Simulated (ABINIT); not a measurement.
Here is an ABINIT 10.8.3 (patched build) calculation.

File run.py:

```python
import json, os
import numpy as np
from ase.units import GPa
from ase.calculators.abinit import Abinit, AbinitProfile
from ase.io import read

atoms = read('Cu3Sn.xyz')

profile = AbinitProfile(command='abinit', pp_paths=[os.path.abspath('pseudos')])
params = dict(
    pps='pawxml', xc='PBE',
    ecut=707.496,
    pawecutdg=1306.1465,
    kptopt=1,
    ngkpt=[8, 8, 8],
    nshiftk=1,
    shiftk=[0.0, 0.0, 0.0],
    ixc=11,
    nband=43,
    occopt=3,
    tsmear=0.05,
    nstep=100,
    tolvrs=1e-09,
    prtwf=0,
    prtden=0,
)

atoms.calc = Abinit(profile=profile, directory='run', **params)
energy = atoms.get_potential_energy()
forces = atoms.get_forces()
stress = atoms.get_stress()
print(f'energy {energy:.6f} eV')
print('forces (eV/A)')
print(np.round(forces, 5))
print('stress (GPa, Voigt, tension positive)', np.round(stress / GPa, 4))
json.dump(dict(energy=energy, forces=forces.tolist(), stress=stress.tolist(), cell=atoms.cell.tolist(), frac=atoms.get_scaled_positions(wrap=False).tolist()), open('results.json', 'w'))
```

Contents of Cu3Sn.xyz:

```xyz
4
Lattice="0.0000000000 3.0830250000 3.0830250000 3.0830250000 0.0000000000 3.0830250000 3.0830250000 3.0830250000 0.0000000000" Properties=species:S:1:pos:R:3 pbc="T T T"
Sn     0.0000000000      0.0000000000      0.0000000000
Cu     1.5415125000      1.5415125000      1.5415125000
Cu     4.6245375000      4.6245375000      4.6245375000
Cu     3.0830250000      3.0830250000      3.0830250000
```

Potentials or basis: JTH PAW PBE v2.0.

Launch:

```sh
$ python run.py
```

**Question.** What does it give for the pressure?

**Answer.** -0.2 GPa.

**Question.** What does it give for the band gap on the k mesh?

**Answer.** None (metal or under the smearing width).

Cost: the PBE single point behind this (4 atoms in its input) took 3.1 min of wall time on one thread of Intel Xeon Platinum 8375C (Ice Lake). The host was shared with other jobs.
